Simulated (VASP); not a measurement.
MoRu:

```
Ru Mo
1.0
     2.77741    0.00000    0.00000
    -1.38871    2.40531    0.00000
     0.00000    0.00000    4.46371
Ru Mo
1 1
Direct
  0.33333 0.66667 0.50000
  0.66667 0.33333 0.00000
```

The cell comes from a database or a generator and needn't be the stable form of this composition.

```yaml
Program: VASP 6.6.1
Task: relaxation of cell and atoms
Functional: PBEsol
Potentials_or_basis: VASP PAW PBE potentials, release 64 (Ru_pv, Mo_sv)
Cutoff: 600 eV
k_mesh: 10 × 10 × 6
Occupations: fermi-dirac, width 0.05 eV
Spin: no spin polarisation
```

At the start: pressure -11.2 GPa; volume 14.91 Å³/atom.

Problem. How do energy, volume and symmetry change on relaxing?

Solution. Over 9 steps the energy falls by 21.4 meV/atom and the volume is 14.32 Å³/atom (-4.0 %); space group P-6m2 (No. 187, to 0.05 Å).

The path:
```
step  energy change (eV)  largest force (eV/Å)  pressure (GPa)  volume (Å³)
   1              0.0000                0.0000          -11.17        29.82
   2              0.3429                0.0000           44.21        25.55
   3             -0.0427                0.0000           -0.56        28.69
   4             -0.0428                0.0000           -0.06        28.65
   5             -0.0428                0.0000            0.19        28.62
   6             -0.0428                0.0000           -0.39        28.68
   7             -0.0428                0.0000           -0.11        28.65
   8             -0.0428                0.0000            0.08        28.63
   9             -0.0428                0.0000            0.03        28.64
```

Final structure:
```
Ru Mo
1.0
     2.74314    0.00000    0.00000
    -1.37157    2.37563    0.00000
     0.00000    0.00000    4.39513
Ru Mo
1 1
Direct
  0.33333 0.66667 0.50000
  0.66667 0.33333 0.00000
```

Caveat: the PAW data sets were made with another functional, which shifts forces and pressure a little.

Timing: the PBEsol cell relaxation behind this (2 atoms in its input) took 96 s of wall time on one MPI rank of Intel Xeon Platinum 8559C (Emerald Rapids). The command was `mpirun -np 1 vasp_std > vasp.out`. The host was shared with other jobs.
